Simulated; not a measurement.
The calculation used DFT PBE, scalar-relativistic, plane waves, PAW. Settings: cutoff 420 eV, Γ-centred meshes no coarser than 0.19 Å⁻¹ for metals and 0.3 Å⁻¹ for insulators (2π included), Gaussian smearing.

These are static lattice energies at zero pressure. Only the structures computed here compete, so a lower one can exist. For metals, differences of a few meV/atom aren't resolved. No run is spin-polarised.

5 distinct structures were compared, and only named types are asked about.

(1) Which is lower for MoAs2, the cubic Laves (C15) or the MoSi2 (C11b) structure, and by how much?

## Answers

(1) The MoSi2 (C11b) structure, by 931 meV/atom. It takes 16.3 Å³/atom against 17.5.

Time and hardware: 8 of the runs behind this (PBE cell relaxation) took 2.9 s to 4.4 min of wall time each (median 2.2 min), on 1 to 4 threads of various Arm Neoverse and Intel Xeon processors (where recorded). Some shared hosts; development build.
